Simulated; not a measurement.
Runs of the program on CuO (Tenorite). The structure is monoclinic, space group Cc (No. 9). Conventional cell: a = 4.689 Å, b = 3.427 Å, c = 5.132 Å, α = 90.00°, β = 99.65°, γ = 90.00°. Cu (site symmetry 1) has 4 O at 1.91 to 2.02 Å as nearest neighbours. Around O (site symmetry 1) lie 4 Cu at 1.91 to 2.02 Å.

```tsv
task	level	potentials or basis	U	cutoff (eV)	basis error allowed	gap on the mesh (eV)	pressure (GPa)	V0 of scaled cells (Å³/atom)	B0 (GPa)	largest force (eV/Å)
density of states	PBEsol+U	all-electron LAPW, scalar-relativistic	Cu d U = 6 eV	426	0.002 eV/atom	none	(d)	-	-	(c)
equation of state	PBEsol	all-electron LAPW, scalar-relativistic	-	-	0.002 eV/atom	-	-	(a)	185	-
density of states	PBEsol+U	all-electron LAPW, scalar-relativistic	Cu d U = 2 eV	426	0.002 eV/atom	none	-1.9	-	-	0.76
density of states	PBEsol+U	all-electron LAPW, scalar-relativistic	Cu d U = 4 eV	426	0.002 eV/atom	none	-0.8	-	-	0.78
density of states	PBEsol+U	all-electron LAPW, scalar-relativistic	Cu d U = 8 eV	426	0.002 eV/atom	none	1.8	-	-	0.83
density of states	PBEsol	all-electron PAW datasets made for the crystal	-	520	-	none	(b)	-	-	0.76
phonons	PBEsol	all-electron LAPW, scalar-relativistic	-	455	0.002 eV/atom	none	-	-	-	0.76
equation of state	LDA	all-electron LAPW, scalar-relativistic	-	-	0.002 eV/atom	-	-	9.65	207	-
```

Alike in all rows: no spin polarisation; cell as given; k mesh 10 × 10 × 5; smearing fermi-dirac 0.05 eV.

Task: Estimate the missing entries.

Result: (a) 10.01; (b) -2.7; (c) 0.81; (d) 0.4.

Caveats: the run has no spin polarisation; U is the effective U less J, on atomic orbitals that reach past the spheres (some runs); U without spin polarisation on a metal has little footing (some runs); the cell was scaled at fixed shape and fractional positions, which overstates the stiffness of a crystal with free parameters, most of all of layers and chains (some runs); semilocal functionals often make such compounds metallic where correlation or magnetic order opens a gap, which also shifts bond lengths (some runs); the program warned that the printed levels may be off, so bands, gaps and densities of states are rough (some runs); a metal's response needs a denser mesh (some runs).

A k mesh can miss the band edges.

A gap of «none» marks a metal or a gap under the smearing width.

Not every run made on this cell is shown here.

Timing: 8 timed runs behind this took 31 s to 24 min of wall time each (median 78 s), on 2 threads of AMD EPYC 7R13 (Zen 3) or AMD EPYC 7R43 (Zen 3). For example: LDA equation of state (4 atoms), 11 min; PBEsol equation of state (4 atoms), 13 min; PBEsol phonon run, 24 min. Launch command of the longest: `dft run input.yaml --threads 2 --pin off --max-ram 8192MiB --backend cpu --events-out ev --progress --plain --runs-dir out`. The times give a sense of scale, and aren't a controlled comparison. The hosts were shared with other jobs. The program was a development build.
